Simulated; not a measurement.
# ThGa2 (I4_1/amd): zero-pressure volume and bulk modulus with PBEsol

An exercise on one series of results from a longer session: the logs are not shown, and one member is left open.

Program: an electronic-structure code. Level of theory: DFT PBEsol, scalar-relativistic, plane waves, PAW. These are calculated values, not measurements.

1 further run of the same task is left out (set aside as unsound or not needed).

### Starting point

Symmetry: I4_1/amd, No. 141, tetragonal system. The conventional cell has a = 4.237 Å, b = 4.237 Å, c = 14.669 Å, α = 90.00°, β = 90.00°, γ = 90.00°. Around Th (site symmetry -4m2) lie 12 Ga at 3.24 Å. Ga (site symmetry 2mm) has 3 Ga at 2.44 to 2.45 Å as nearest neighbours.

Coordinates:

```xyz
6
Lattice="-2.1185 2.1185 7.3347 2.1185 -2.1185 7.3347 2.1185 2.1185 -7.3347" Properties=species:S:1:pos:R:3 pbc="T T T"
Th    0.0000    0.0000    0.0000
Th    0.0000    2.1185    3.6673
Ga    0.0000    0.0000    6.1139
Ga    2.1185    0.0000    2.4466
Ga    2.1185    0.0000    4.8881
Ga    0.0000    0.0000    8.5554
```

An earlier run on this cell at PBE gave 2.11 GPa at 21.947 Å³/atom (10×10×10 mesh), no gap.

The first run:

Contents of input.yaml:

```yaml
crystal:
  lattice:
    - [-2.1185469556, 2.1185469556, 7.3346771062]
    - [2.1185469556, -2.1185469556, 7.3346771062]
    - [2.1185469556, 2.1185469556, -7.3346771062]
  atoms:
    - { symbol: Th, position: [0.0, 0.0, 0.0] }
    - { symbol: Th, position: [0.75, 0.25, 0.5] }
    - { symbol: Ga, position: [0.4167809923, 0.4167809923, 0.0] }
    - { symbol: Ga, position: [0.1667809923, 0.6667809923, 0.5] }
    - { symbol: Ga, position: [0.3332190077, 0.8332190077, 0.5] }
    - { symbol: Ga, position: [0.5832190077, 0.5832190077, 0.0] }
basis:
  ecutwfc: 420
  ecutrho_ratio: 4
kpoints:
  mp_grid: { grid: [10, 10, 10] }
hamiltonian:
  xc: pbesol
scf:
  occupations: { method: gaussian, width: 0.05 }
output:
  forces: true
  stress: true
  eigenvalues: true
relax:
  f_tol: 0.02
  max_steps: 40
  cell: { stress_tol: 0.2, fix: [volume] }
```

Started as:

```bash
$ dft run input.yaml --threads 8 --pin off --max-ram 12288MiB --backend cpu --events-out ev --progress --plain --runs-dir out
```

Among the steps run: At the given cell; Stepping to 21.688 Å³/atom; Stepping to 21.562 Å³/atom; Volume × 0.98 of the new zero; Volume × 1.02 of the new zero; Volume × 1.04 of the new zero; Volume × 1.06 of the new zero.

One of the session's tables, all rows but one given; the rest of the session is left out.

It belongs to the step «Energy and pressure against volume». 

| volume (Å³/atom) | energy (meV/atom) | pressure (GPa) |
| --- | --- | --- |
| 21.131 | 2.96 | 2.23 |
| 21.562 | 0.00 | 0.01 |
| 21.993 | ? | ? |
| 22.424 | 10.49 | -3.76 |
| 22.856 | 22.80 | -5.34 |

Q: Estimate the row for volume (Å³/atom) = 21.993 from the others.

Worked estimate for «energy (meV/atom)». A straight line through the neighbours (21.562, 0.00) and (22.424, 10.49) gives 0.00 + (10.49 − 0.00) × (21.993 − 21.562) / (22.424 − 21.562) = 5.24; a parabola fitted to 4 rows on both sides gives 2.71.

**Answer.** energy (meV/atom): 2.71; pressure (GPa): -1.97. In «energy (meV/atom)» the line misses by +2.53 and the parabola by 0.00.

Wall time of the runs with 6 atoms in the input, where recorded: PBEsol fixed-volume relaxation (7 runs), 13 to 21 s each; PBE fixed-volume relaxation, 33 s. They ran on 8 threads of Arm Neoverse V1. The times give a sense of scale, and aren't a controlled comparison. The hosts were shared, so the times are rough. The program was a development build.
